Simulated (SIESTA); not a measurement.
HgS:

```
CELL_PARAMETERS angstrom
0.00000 2.92585 2.92585
2.92585 0.00000 2.92585
2.92585 2.92585 0.00000
ATOMIC_POSITIONS crystal
Hg 0.00000 0.00000 0.00000
S 0.75000 0.75000 0.75000
```

Measurements of this composition are mostly on another form, of space group No. 152.

* Program: SIESTA 5.4.2
* Task: relaxation of cell and atoms
* Functional: PBE
* Potentials or basis: PseudoDojo 0.4 standard (PBE files)
* Basis: SZP (energy shift 0.002 Ry)
* Grid cutoff: 800 Ry
* Energy shift: 0.002 Ry
* k mesh: 8 × 8 × 8
* Occupations: fermi-dirac, width 0.05 eV
* Spin: no spin polarisation

At the start: pressure -6.0 GPa; volume 25.05 Å³/atom.

Q: How do energy, volume and symmetry change on relaxing?

A: Over 4 steps the energy falls by 32.9 meV/atom and the volume is 23.41 Å³/atom (-6.5 %); space group F-43m (No. 216, to 0.05 Å).

Step by step:
| step | energy change (eV) | largest force (eV/Å) | pressure (GPa) | volume (Å³) |
| --- | --- | --- | --- | --- |
| 1 | 0.0000 | 0.0000 | -5.98 | 50.09 |
| 2 | -0.0495 | 0.0000 | -3.19 | 48.38 |
| 3 | -0.0579 | 0.0000 | 2.47 | 45.72 |
| 4 | -0.0658 | 0.0000 | -0.09 | 46.83 |

Final structure:
```xyz
2
Lattice="0.0000 2.8608 2.8608 2.8608 0.0000 2.8608 2.8608 2.8608 0.0000" Properties=species:S:1:pos:R:3 pbc="T T T"
Hg    0.0000    0.0000    0.0000
S     4.2912    4.2912    4.2912
```

Caveat: short orbitals over semicore shells can move pressures by several GPa; the basis of atomic orbitals isn't converged, which shifts pressures, moduli and gaps.

Cost: the PBE cell relaxation behind this (2 atoms in its input) took 46 s (wall time) on one thread of Arm Neoverse V1. Launch command: `siesta HgS.fdf > HgS.out 2>&1`. The host was shared with other jobs.
